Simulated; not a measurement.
# Ga2AsP: the cost of one run

Method: DFT PBE, scalar-relativistic, plane waves, PAW.

### Step 1. Starting point

The structure is trigonal, space group R3m (No. 160). Conventional cell: a = 3.930 Å, b = 3.930 Å, c = 19.252 Å, α = 90.00°, β = 90.00°, γ = 120.00°. Ga (site symmetry 3m) has 3 P at 2.39 Å and 1 As at 2.45 Å as nearest neighbours. Around Ga (site symmetry 3m) lie 1 P at 2.36 Å and 3 As at 2.42 Å. P (site symmetry 3m) is surrounded by 4 Ga at 2.36 to 2.39 Å. Around As (site symmetry 3m) lie 4 Ga at 2.42 to 2.45 Å.

Coordinates:

```cif
data_structure
_symmetry_space_group_name_H-M 'P 1'
_symmetry_Int_Tables_number 1
_cell_length_a 6.8066
_cell_length_b 6.8066
_cell_length_c 6.8066
_cell_angle_alpha 33.561
_cell_angle_beta 33.561
_cell_angle_gamma 33.561
_cell_volume 85.84
loop_
_atom_site_label
_atom_site_type_symbol
_atom_site_fract_x
_atom_site_fract_y
_atom_site_fract_z
_atom_site_occupancy
Ga1 Ga 0.99756 0.99756 0.99756 1
Ga2 Ga 0.50249 0.50249 0.50249 1
P1 P 0.62502 0.62502 0.62502 1
As1 As 0.12493 0.12493 0.12493 1
```

(A quick probe on a coarse mesh, which set the mesh and smearing, is not shown.)

### Step 3. The relaxation

input.yaml

```yaml
crystal:
  lattice:
    - [1.965109438, 1.134556463, 6.4172648725]
    - [-1.965109438, 1.134556463, 6.4172648725]
    - [0.0, -2.2691129261, 6.4172648725]
  atoms:
    - { symbol: Ga, position: [0.9975557, 0.9975557, 0.9975557] }
    - { symbol: Ga, position: [0.50249104, 0.50249104, 0.50249104] }
    - { symbol: P, position: [0.62501978, 0.62501978, 0.62501978] }
    - { symbol: As, position: [0.12493347, 0.12493347, 0.12493347] }
basis:
  ecutwfc: 420
kpoints:
  mp_grid: { grid: [12, 12, 12] }
hamiltonian:
  xc: pbe
scf:
  occupations: { method: gaussian, width: 0.02 }
output:
  forces: true
  stress: true
  eigenvalues: true
relax:
  adjacent_minimum: "off"
  f_tol: 0.01
  max_steps: 80
  cell: { stress_tol: 0.05 }
```

On the command line:

```console
> dft run input.yaml --threads 1 --pin off --max-ram 2560MiB --backend cpu --events-out ev --progress --plain --runs-dir out
```

**Question.** How long does this run take on 1 thread of Intel Xeon Platinum 8259CL at 2.50GHz (Skylake/Cascade Lake), shared host, and how much memory does it need?

About 5.1 min, with a peak of 0.71 GiB.
